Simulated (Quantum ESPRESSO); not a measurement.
## CuO under changes of volume

One of the cells (11.053 Å³/atom); the others are scaled copies at fixed shape and fractional positions:

```
Cu O
1.0
     1.99097   -2.15355    0.00000
     1.99097    2.15355    0.00000
     0.00000    0.00000    5.15593
Cu O
2 2
Direct
  0.50000 0.00000 0.00000
  0.00000 0.50000 0.50000
  0.50000 0.50000 0.25000
  0.50000 0.50000 0.75000
```

Measurements of this composition are mostly on another form, of space group No. 15.

```yaml
Program: Quantum ESPRESSO 7.5
Functional: LDA
Potentials_or_basis: GBRV 1.5 LDA
Cutoff: 762 eV
Density_cutoff: 6095 eV
k_mesh: 9 × 9 × 5
Occupations: fermi-dirac, width 0.05 eV
Spin: no spin polarisation
```

| volume (Å³/atom) | energy over the lowest point (meV/atom) | pressure (GPa) |
| --- | --- | --- |
| 10.390 | 0.00 | -1.3 |
| 10.611 | 3.85 | -5.1 |
| 10.832 | 12.66 | -8.5 |
| 11.053 | ? | ? |
| 11.274 | 42.89 | -14.0 |
| 11.496 | 63.38 | -16.3 |
| 11.717 | 86.89 | -18.4 |

What does the run at 11.053 Å³/atom give?

Energy over the lowest point 25.84 meV/atom; pressure -11.5 GPa.

Worked out: A Birch-Murnaghan fit of order 3 (a polynomial in V^(-2/3)) to the other rows has its minimum at 10.34 Å³/atom, just outside them, with B0 = V·E''(V) = 194 GPa and B' = 4.8 at fixed shape and positions, which overstates the stiffness. It gives 25.83 meV/atom at 11.053 Å³/atom, against the run's 25.84, and -dE/dV = -11.0 GPa, against -11.5.

Energies are extrapolated to zero smearing.

Caveats: the run has no spin polarisation.

Time and hardware: 7 timed runs behind this (LDA single point; inputs of 4 atoms) took 48 to 64 s of wall time each (median 56 s), on 2 MPI ranks of Intel Xeon 6975P-C (Granite Rapids). Launch command: `OMP_NUM_THREADS=1 mpirun -n 2 pw.x -nk 2 -in pw.in > pw.out`. The hosts were shared, so the times are rough.
